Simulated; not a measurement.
## CuAu3: the effect of functional

Crystal: CuAu3.

```
CELL_PARAMETERS angstrom
4.00636 0.00000 0.00000
0.00000 4.00636 0.00000
0.00000 0.00000 4.00636
ATOMIC_POSITIONS crystal
Au 0.50000 0.50000 0.00000
Au 0.50000 0.00000 0.50000
Au 0.00000 0.50000 0.50000
Cu 0.00000 0.00000 0.00000
```

The cell isn't the ideal one: volume scaled by 1.02.

Alike in all runs:

- Program: an electronic-structure code
- Task: single point
- Potentials or basis: all-electron LAPW, scalar-relativistic
- Cutoff: 240 eV (chosen from the basis error)
- Basis error allowed: 0.002 eV/atom
- k mesh: 7 × 7 × 7
- Occupations: fermi-dirac, width 0.05 eV
- Spin: no spin polarisation

```tsv
functional	pressure (GPa)
LDA	-8.9
PBEsol	-4.2
r2SCAN	?
```

Problem. What does the run with functional r2SCAN give?

Solution. Pressure 0.1 GPa.

Wall-clock times with 4 atoms in the input: PBEsol single point, 22 s; LDA single point, 25 s; r2SCAN single point, 31 s. They ran on 2 threads of Arm Neoverse V1. This isn't a like-for-like benchmark. The hosts were shared, and the program was a development build.
